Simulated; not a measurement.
# RbAu: equation of state

An exercise on one series of results from a longer session: the logs are not shown, and one member is left open.

Program: an electronic-structure code. Level of theory: DFT PBE, scalar-relativistic. These are calculated values, not measurements.

## The system as given

It takes space group Pm-3m (No. 221, cubic). The conventional cell has a = 4.098 Å, b = 4.098 Å, c = 4.098 Å, α = 90.00°, β = 90.00°, γ = 90.00°. Around Rb (site symmetry m-3m) lie 8 Au at 3.55 Å. Around Au (site symmetry m-3m) lie 8 Rb at 3.55 Å.

Structure file:

```
Rb Au
1.0
     4.09800    0.00000    0.00000
     0.00000    4.09800    0.00000
     0.00000    0.00000    4.09800
Rb Au
1 1
Direct
  0.50000 0.50000 0.50000
  0.00000 0.00000 0.00000
```

The cell is a measured one (Crystallography Open Database entry 1517938); the temperature and pressure of the measurement aren't taken into account, and nothing was relaxed.

Atoms are numbered in the order of the input: Rb1, Au2.

The first run:

The input, input.yaml:

```yaml
crystal:
  lattice:
    - [4.0150555104, 0.0, 0.0]
    - [0.0, 4.0150555104, 0.0]
    - [0.0, 0.0, 4.0150555104]
  atoms:
    - { symbol: Rb, position: [0.5, 0.5, 0.5] }
    - { symbol: Au, position: [0.0, 0.0, 0.0] }
kpoints:
  mp_grid: { grid: [9, 9, 9] }
scf:
  occupations: { method: fermi_dirac, width: 0.05 }
hamiltonian:
  xc: pbe
  pseudopotentials: { kind: all_electron, lapw: { basis_error: 0.00025 } }
output:
  forces: true
  stress: true
  eigenvalues: true
```

Steps of the session up to this table: Volume × 0.9405, LAPW; Volume × 0.9405, PAW; Volume × 0.9405, crystal datasets; Volume × 0.98, LAPW; Volume × 0.98, PAW; Volume × 1.02, LAPW; Volume × 1.02, PAW; Volume × 1.06, LAPW; Volume × 1.06, PAW; Volume × 1.06, crystal datasets.

One table of the session follows, with a row left open; its other results are not shown here.

```
          method  volume (Å³/atom)  pressure (GPa)  gap on the k mesh (eV)
            LAPW            32.363            2.18                    0.74
            LAPW            33.722            1.36                    0.79
            LAPW            34.410            1.00                    0.81
            LAPW            35.098            0.68                    0.84
            LAPW            36.475            0.15                    0.88
             PAW            32.363               ?                       ?
             PAW            33.722            1.36                    0.79
             PAW            34.410            1.00                    0.81
             PAW            35.098            0.69                    0.83
             PAW            36.475            0.15                    0.88
crystal datasets            32.363            2.18                    0.74
crystal datasets            34.410            1.00                    0.81
crystal datasets            36.475            0.15                    0.88
```

Estimate the missing values for PAW, 32.363.

As computed: pressure (GPa): 2.19; gap on the k mesh (eV): 0.74. In the column «pressure (GPa)» it is the highest.

To keep in mind: Warnings in the runs' records: gradients without spin orbit, crystal datasets made.

Timing: 13 timed runs behind this (inputs of 2 atoms) took 3.2 to 19 s of wall time each (median 8.6 s), on one thread of Arm Neoverse V2 (where recorded). Some hosts were shared, so the times are rough. The program was a development build.
